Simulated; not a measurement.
# TaSe2: convergence with k mesh

Crystal: TaSe2.

```
Ta Se
1.0
     1.73590    1.00222    6.73927
    -1.73590    1.00222    6.73927
     0.00000   -2.00445    6.73927
Ta Se
1 2
Direct
  0.00905 0.01219 0.98234
  0.57635 0.59049 0.58871
  0.75619 0.75336 0.73490
```

The cell comes from a database or a generator and needn't be the stable form of this composition.

The cell isn't the ideal one: atoms moved at random, drawn with an rms of 0.05 Å.

| Quantity | Value |
| --- | --- |
| Program | unnamed code |
| Task | convergence study |
| Functional | r2SCAN |
| Potentials or basis | built-in PAW |
| Cutoff | 500 eV (not typed: the program's choice for these potentials) |
| k mesh | 3 × 3 × 3 |
| Occupations | fermi-dirac, width 0.1 eV |
| Spin | no spin polarisation |

These are the settings of the first run; the series varies k mesh, with any setting tied to it.

Hardware: 2 threads of Intel(R) Xeon(R) Processor @ 2.50GHz (Skylake/Cascade Lake), on a shared host.

Question: The values tried are 3 × 3 × 3, 4 × 4 × 4, 5 × 5 × 5, 7 × 7 × 7, 8 × 8 × 8, 10 × 10 × 10, 12 × 12 × 12, 15 × 15 × 15, loosest first. From which on does the largest force stay within 0.005 eV/Å of the tightest run that finished?

Answer: From 10 × 10 × 10 on.

| k mesh | energy less the tightest run, at zero smearing (meV/atom) | pressure (GPa) | largest force (eV/Å) | SCF cycles | CPU time (s) | peak memory (GiB) |
| --- | --- | --- | --- | --- | --- | --- |
| 3 × 3 × 3 | -10.69 | 0.57 | 0.669 | 8 | 18 | 0.5 |
| 4 × 4 × 4 | 22.29 | 0.89 | 0.689 | 8 | 30 | 0.53 |
| 5 × 5 × 5 | -4.96 | 0.53 | 0.737 | 7 | 43 | 0.56 |
| 7 × 7 × 7 | -0.57 | 0.58 | 0.686 | 8 | 110 | 0.7 |
| 8 × 8 × 8 | 1.78 | 0.61 | 0.690 | 8 | 150 | 0.83 |
| 10 × 10 × 10 | 0.02 | 0.59 | 0.695 | 8 | 290 | 1.2 |
| 12 × 12 × 12 | 0.08 | 0.59 | 0.697 | 8 | 500 | 1.7 |
| 15 × 15 × 15 | 0.00 | 0.59 | 0.696 | 8 | 960 | 3 |

Against the tightest run, the energy stays within 1 meV/atom from 10 × 10 × 10 on; the pressure stays within 0.1 GPa from 5 × 5 × 5 on. Meshes of other sizes hit other points, so gaps and Fermi surfaces needn't settle smoothly. The tightest run that finished is the yardstick and may itself not be fully converged.

Caveat, for the tightest run too: the PAW data sets come from PBE, with cores solved anew for the run's functional, which leaves a small shift of forces and pressure. The run has no spin-orbit coupling, so splittings on Ta are missing.
